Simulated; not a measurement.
## LDA, PBE, PBEsol and r²SCAN on SrHg

```yaml
crystal:
  lattice:
    - [3.95500, 0.00000, 0.00000]
    - [0.00000, 3.95500, 0.00000]
    - [0.00000, 0.00000, 3.95500]
  atoms:
    - { symbol: Sr, position: [0.50000, 0.50000, 0.50000] }
    - { symbol: Hg, position: [0.00000, 0.00000, 0.00000] }
```

Atom numbers follow the list: Sr1, Hg2.

Conventional cell: a = 3.955 Å, b = 3.955 Å, c = 3.955 Å, α = 90.00°, β = 90.00°, γ = 90.00°. Sr (atom 1) is surrounded by 8 Hg at 3.43 Å. Around Hg (atom 2) lie 8 Sr at 3.43 Å.

The cell is COD entry 1523313, as deposited and not checked against the literature; nothing was relaxed.

No spin–orbit coupling, which matters for the heavy atoms here.

One fixed cell is solved with several functionals by PAW (frozen-core files), scalar-relativistically. A positive pressure means that the functional wants a larger cell.

The PAW files were made with PBE; their cores are remade for each functional.

Numerical set-up: a Γ-centred 8×8×8 k mesh, Fermi–Dirac smearing of 0.08 eV, cutoff 420 eV, no spin polarisation.

Cutoffs: PBE 420 eV, LDA 420 eV, PBEsol 420 eV, r²SCAN 500 eV.

| setting | P (GPa) | lowest level at Γ above −25 eV, from the valence-band top or, without a gap, the Fermi level (eV) |
| --- | --- | --- |
| PBE | 1.31 | ? |
| LDA | -2.64 | -17.61 |
| PBEsol | ? | -17.61 |
| r²SCAN | 0.20 | -18.56 |

(1) Fill in "P (GPa)" for the row "PBEsol".

(2) Fill in "lowest level at Γ above −25 eV, from the valence-band top or, without a gap, the Fermi level (eV)" for the row "PBE".

Results:

(1) -0.93.

(2) -17.74.

Cost: 4 timed runs behind this (inputs of 2 atoms) took 3.9 to 10 s of wall time each, on one thread (processor not recorded). The program was a development build.
